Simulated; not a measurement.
**CdCl2: a single-point run**

Wanted: a converged single-point run for CdCl2, and a check of what comes out. The structure is shown as the input types it.

The COD entry's cell or inner coordinates are ideal or old and differ from later refinements, so a difference from it is no clean test against experiment.

Computed with an electronic-structure code (density functional or hybrid calculation with the settings of its input, plane waves (as first typed), unless a step's input says otherwise).

3 further runs of the same task are left out: 3 that didn't finish.

### 1 Starting point

Symmetry: R-3m, No. 166, trigonal system. Conventional cell: a = 3.833 Å, b = 3.833 Å, c = 17.462 Å, α = 90.00°, β = 90.00°, γ = 120.00°. Cd (site symmetry -3m) is surrounded by 6 Cl at 2.64 Å. Cl (site symmetry 3m) has 3 Cd at 2.64 Å as nearest neighbours.

As a file:

```xyz
3
Lattice="1.9164 1.1065 5.8205 -1.9164 1.1065 5.8205 0.0000 -2.2129 5.8205" Properties=species:S:1:pos:R:3 pbc="T T T"
Cd    0.0000    0.0000    0.0000
Cl    0.0000    0.0000    4.3851
Cl    0.0000    0.0000   13.0765
```

### 2 Running it

The input, input.yaml:

```yaml
crystal:
  lattice:
    - [1.9164331425, 1.1064531907, 5.8205440588]
    - [-1.9164331425, 1.1064531907, 5.8205440588]
    - [0.0, -2.2129063814, 5.8205440588]
  atoms:
    - { symbol: Cd, position: [0.0, 0.0, 0.0] }
    - { symbol: Cl, position: [0.2511284411, 0.2511284411, 0.2511284411] }
    - { symbol: Cl, position: [0.7488715589, 0.7488715589, 0.7488715589] }
kpoints:
  mp_grid: { grid: [6, 6, 6] }
hamiltonian:
  xc: pbesol
scf:
  occupations: { method: gaussian, width: 1.5 }
  n_extra_bands: 4
output:
  forces: true
  stress: true
  eigenvalues: true
```

Launch:

```console
$ dft run input.yaml --threads 4 --pin off --max-ram 3686MiB --backend cpu --events-out ev --progress --plain --runs-dir out
```

What happens when this is run?

The program finished normally. Convergence says nothing about whether the input makes sense.

In the input, scf.occupations.method is gaussian; scf.occupations.width is 1.5. The width is far wider than usual, so occupations near the Fermi level are blurred and the entropy term grows.

To check: delete scf.occupations.width (the default then holds) and set scf.occupations.method to fixed.

Time and hardware: of two timed runs behind this (inputs of 3 atoms), the shorter took 1.8 s of wall time and the longer 2.2 s, on 4 threads (processor not recorded). Of these: PBEsol single point, 2.2 s. The program was a development build.
